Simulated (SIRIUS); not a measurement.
## CsI: equation of state with PBE

CsI:

```
Cs I
1.0
     0.00000    3.90508    3.90508
     3.90508    0.00000    3.90508
     3.90508    3.90508    0.00000
Cs I
1 1
Direct
  0.00000 0.00000 0.00000
  0.50000 0.50000 0.50000
```

The cell comes from a database or a generator and needn't be the stable form of this composition.

```json
{"Program": "SIRIUS 7.10.0", "Task": "equation of state", "Functional": "PBE", "Potentials or basis": "PseudoDojo 0.4.1 PBE standard (scalar relativistic)", "Cutoff": "960 eV", "Density cutoff": "3840 eV", "k mesh": "6 × 6 × 6", "Occupations": "fermi-dirac, width 0.05 eV", "Spin": "no spin polarisation"}
```

```json
{
 "Equilibrium volume": "60.53 Å³/atom",
 "Bulk modulus": "8.3 GPa",
 "Pressure derivative of the bulk modulus": "5.1"
}
```

Energy against volume, from the lowest point:
| volume (Å³/atom) | energy (meV/atom) |
| --- | --- |
| 55.978 | 10.35 |
| 57.169 | 5.40 |
| 58.360 | 2.15 |
| 59.551 | 0.41 |
| 60.742 | 0.00 |
| 61.933 | 0.78 |
| 63.124 | 2.60 |

All runs of the series together: 9.4 min on 1 thread of Arm Neoverse V2, on a shared host.

The run has no spin-orbit coupling, so splittings on Cs, I are missing.
